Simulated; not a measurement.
Barrier of one jump, V in TaN

Method: DFT PBE, scalar-relativistic, plane waves, PAW. Settings: 420 eV cutoff, 5×5×4 k-mesh, shifted by half a step, Gaussian smearing of 0.10 eV, collinear spin.

Host crystal, relaxed:

```
Ta N
1.0
     5.26356    0.00000    0.00000
    -2.63178    4.55838    0.00000
     0.00000    0.00000    2.92180
Ta N
3 3
Direct
  0.00000 0.00000 0.00000
  0.33333 0.66667 0.50000
  0.66667 0.33333 0.50000
  0.50000 0.00000 0.00000
  0.50000 0.50000 0.00000
  0.00000 0.50000 0.00000
```

In a supercell of 12 host sites, V trades places with a neighbouring Ta vacancy, moving 2.92 Å between the relaxed ends. Climbing-image nudged elastic band at fixed cell with images 0 (start) to 6 (end), the path measured over all atoms, converged to 0.05 eV/Å; the order of the saddle wasn't checked, and the small cell leaves errors of about a tenth of an eV.

Supercell rows in host cell vectors: 0 1 0; 1 0 0; 0 0 -2. V was set at (0.000, 0.000, 0.000) of the host cell.

At the relaxed start V has 6 N at 2.63 Å.

Spin-orbit coupling is left out, which matters for the bands and energies of heavy elements.

Question: How high is the barrier, and where does the atom pass?

Answer: 1.51 eV at image 3, where V has 12 N at 3.02 Å.

Cost: 1 run of about 100 core-minutes, on Intel Xeon Processor @ 2.50GHz (Skylake/Cascade Lake) (shared hosts).